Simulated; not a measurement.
Runs of the program on SnS2 (Berndtite-2T). The structure is trigonal, space group P-3m1 (No. 164). The conventional cell has a = 3.639 Å, b = 3.639 Å, c = 5.868 Å, α = 90.00°, β = 90.00°, γ = 120.00°. Sn (site symmetry -3m) has 6 S at 2.56 Å as nearest neighbours. S (site symmetry 3m) has 3 Sn at 2.56 Å as nearest neighbours.

```csv
task,level,k mesh,smearing,atoms under strain,gap on the mesh (eV),pressure (GPa),largest force (eV/Å)
single point,PBEsol,8 × 8 × 5,gaussian 0.1 eV,-,1.37,1.2,(b)
elastic constants,PBEsol,6 × 6 × 4,fixed,clamped,1.37,1.2,0.09
single point,PBE,8 × 8 × 5,gaussian 0.05 eV,-,1.46,4.3,(a)
Born charges and dielectric tensor,PBEsol,8 × 8 × 5,fixed,-,1.37,-,-
```

Alike in all rows: potentials or basis built-in PAW; no spin polarisation; cell as given; cutoff (eV) 420.

Q: Estimate the missing entries.

A: (a) 0.25; (b) 0.10.

Caveats: spin-orbit coupling is left out, which moves the levels of the heavy elements; this functional lacks dispersion, which binds the layers, so the pressure and a relaxed spacing across them are unreliable; odd divisions of the mesh miss points on the zone boundary, where band edges often lie, so the gap on the mesh can be too wide (some runs); the PAW data sets come from PBE, with cores solved anew for the run's functional, which leaves a small shift of forces and pressure (some runs).

A k mesh can miss the band edges, and the runs leave out spin-orbit coupling on Sn.

Cost: 4 timed runs behind this (inputs of 3 atoms) took 0.54 to 33 s of wall time each, on 2 threads of AMD EPYC 9R45 (Zen 5). Among them: PBEsol single point, 0.54 s; PBE single point, 0.65 s; PBEsol elastic-constant run, 3 s. The times give a sense of scale, and aren't a controlled comparison. The hosts were shared, so the times are rough. The program was a development build.
